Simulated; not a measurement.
Input for the program (plane-wave DFT, PAW):

```yaml
crystal:
  lattice:
    - [4.3456413, 0.0, -0.16588]
    - [0.0, 4.27613758, 0.0]
    - [-0.16588, 0.0, 4.27045619]
  atoms:
    - { symbol: Ti, position: [0.0240790986, 0.5, 0.5045936985] }
    - { symbol: Ti, position: [0.4706261557, 0.0, 0.5212262836] }
    - { symbol: Ti, position: [0.5064665139, 0.5, -0.0087208834] }
    - { symbol: Au, position: [-0.0011717683, 0.0, -0.0170990986] }
basis:
  ecutwfc: 420
kpoints:
  mp_grid: { grid: [10, 10, 10] }
hamiltonian:
  xc: pbe
scf:
  occupations: { method: gaussian, width: 0.1 }
output:
  forces: true
  stress: true
  eigenvalues: true
  populations: true
```

It can be run as
```bash
dft run input.yaml --threads 1 --pin off --backend cpu --events-out ev --progress --plain --runs-dir out  # memory cap (--max-ram) not shown
```

All numbers below come from DFT PBE, scalar-relativistic, plane waves, PAW.

Part of what the program printed, abridged:

```
Pseudopotentials: kind: paw
Pseudopotential: Ti, paw, valence charge 12, recommended cutoff 420 eV (normal)
Pseudopotential: Au, paw, valence charge 19, recommended cutoff 420 eV (normal)
Functional definition: PBE
Crystal: 4 atoms, lattice volume = 79.238 Å³
Basis set: ecut = 420 eV, 1529 PW (Γ), exchange–correlation on 60×60×60 points (8 copies of the dense FFT grid, shifted against one another)
Bands: 33, of which v1, the nominal top of the filled ones, is band 28 counted from 1 (27 counted from 0)
Symmetry: 2 space group operations
Space group: Pm (ITA 6), of the structure as read, at distance tolerance 4.3e-5 Å
k-points: 312 of 1000 (time reversal used)
Initial density: superposition of atomic densities (neutral atoms: chi_scale 0, normalization atom), corrected by the library's trained network
Initial wavefunctions: pseudopotential atomic-orbital guess
Functional: x = pbe(κ = 0.804, μ = 0.21951497), c = pbe(β = 0.06672455)
SCF iter   1: F=—  HF=-20648.601841 eV  |F-HF|=—  |Δ(HF+E_count)|=         —  Δρ=4.47e-3  dr2=1.98e-2  ethr=1.77e-3  ⟨swp⟩=3.7  Hψ=31519  notcnv=0
SCF iter   2: F=—  HF=-20648.601556 eV  |F-HF|=—  |Δ(HF+E_count)|=   2.85e-4  Δρ=2.46e-3  dr2=6.59e-3  ethr=3.61e-5  ⟨swp⟩=1.5  Hψ=13142  notcnv=0
SCF iter   3: F=—  HF=-20648.600746 eV  |F-HF|=—  |Δ(HF+E_count)|=   8.09e-4  Δρ=4.80e-4  dr2=2.66e-4  ethr=1.20e-5  ⟨swp⟩=2.0  Hψ=13469  notcnv=0
SCF iter   4: F=—  HF=-20648.600714 eV  |F-HF|=—  |Δ(HF+E_count)|=   3.23e-5  Δρ=1.15e-4  dr2=2.02e-5  ethr=4.83e-7  ⟨swp⟩=2.1  Hψ=12413  notcnv=0
SCF iter   5: F=—  HF=-20648.600661 eV  |F-HF|=—  |Δ(HF+E_count)|=   5.29e-5  Δρ=3.36e-5  dr2=9.82e-7  ethr=3.67e-8  ⟨swp⟩=2.0  Hψ=13832  notcnv=0
SCF iter   6: F=-20648.600661 eV  HF=-20648.600661 eV  |F-HF|=2.71e-8  |Δ(HF+E_count)|=   6.49e-8  Δρ=1.10e-5  dr2=9.09e-8  ethr=1.82e-10  ⟨swp⟩=6.0  Hψ=43663  notcnv=0
SCF 1 converged in 6 iterations: F = -20648.600661 eV  dr2 = 9.09e-8
SCF converged after 6 iterations
Free energy (F): -20648.600661 eV
Harris-Foulkes:  -20648.600661 eV  (|F-HF|=2.71e-8)
Internal energy: -20648.563945 eV  (E = F + TS)
E sigma→0 (E₀):  -20648.582303 eV
Entropy (-TS):   -0.036716 eV (-9.179 meV/atom)
Fermi energy:    12.858227 eV
--- Per-component energies (eV) ---
  E_band       = -855.557246
  E_kinetic    = 1407.402442
  E_local      = -4856.944784  (includes V_loc(G=0)·N_el)
  E_nonlocal   = 95.351699
  E_hartree    = 2001.962358
  E_xc         = -516.803091
  E_vxc        = -636.158731  (∫ρ·V_xc dr)
  E_paw        = -12846.028367  (= ΣΔE_a)
  E_vpaw       = -869.133455  (= ΣTr[D̂ρ^β])
  E_aug_tail   = 0.001752  (compensation charges beyond the density's cutoff)
  E_ewald      = -5933.505954
  E_smearing   = -0.036716  (= −TS)
--- Forces (eV/Å), atoms counted from 1 ---
  atom   1  Ti    -0.46377536     0.00000000    -0.13448415
  atom   2  Ti     0.46650961     0.00000000    -0.38847368
  atom   3  Ti     0.04269609     0.00000000     0.25849823
  atom   4  Au    -0.04532776     0.00000000     0.26446798
--- Stress (GPa, compression-positive) ---
      -14.212833       0.000000       0.909964
        0.000000     -13.079815       0.000000
        0.909966       0.000000     -13.944680
  P = ⅓ Tr σ = -13.7458 GPa (-137.458 kbar)
--- Band table (eV; the first three rows and the last of 312) ---
  k-point 0: bands = ["-93.0623", "-44.4467", "-44.4255", "-44.4189", "-44.2149", "-44.1383", "-44.1326", "-20.5700", "-20.5694", "-20.5576", "-20.4544", "-20.4242", "-20.4098", "-20.2719", "-20.2061", "-20.1457", "5.9863", "7.8591", "7.8683", "8.2650", "8.2673", "8.2819", "10.3332", "12.3054", "12.4571", "12.6769", "12.9630", "13.0144", "14.4176", "14.6661", "14.7030", "14.8111", "14.9010"]
  k-point 1: bands = ["-93.0623", "-44.4471", "-44.4255", "-44.4192", "-44.2129", "-44.1385", "-44.1338", "-20.5664", "-20.5645", "-20.5537", "-20.4547", "-20.4254", "-20.4110", "-20.2744", "-20.2087", "-20.1527", "6.0811", "7.8914", "7.9032", "8.2756", "8.2826", "8.2986", "10.3684", "12.3152", "12.4638", "12.6567", "12.8211", "13.0340", "14.0662", "14.2267", "14.5824", "14.7585", "14.9329"]
  k-point 2: bands = ["-93.0623", "-44.4483", "-44.4255", "-44.4198", "-44.2075", "-44.1397", "-44.1362", "-20.5565", "-20.5531", "-20.5407", "-20.4553", "-20.4290", "-20.4144", "-20.2811", "-20.2155", "-20.1720", "6.3551", "7.9602", "8.0215", "8.3053", "8.3245", "8.3427", "10.4370", "12.3171", "12.3356", "12.4645", "12.5863", "13.1428", "13.6546", "13.7691", "14.1472", "14.7065", "14.8969"]
  k-point 311: bands = ["-93.0623", "-44.4470", "-44.4262", "-44.4195", "-44.1744", "-44.1623", "-44.1475", "-20.5942", "-20.5847", "-20.5844", "-20.5713", "-20.3531", "-20.3261", "-20.3193", "-20.1704", "-20.1386", "7.9208", "7.9293", "7.9408", "8.6559", "8.7750", "8.8239", "11.7957", "11.9602", "12.2729", "12.5211", "12.5706", "13.0290", "13.2417", "13.4344", "13.4381", "13.6018", "14.6038"]
--- Löwdin populations: 4 sites ---
  site symbol q [e]
     0     Ti     11.8263
     1     Ti     11.8349
     2     Ti     11.8257
     3     Au     18.7155
  spilling = 0.014501 (of n_electrons = 55.000000)
```

The run converged.

Spin–orbit coupling is left out, which can shift energies with elements as heavy as these.

Run time: the PBE single point behind this (4 atoms in its input) took 41 s of wall time on one thread (processor not recorded). The program was a development build.
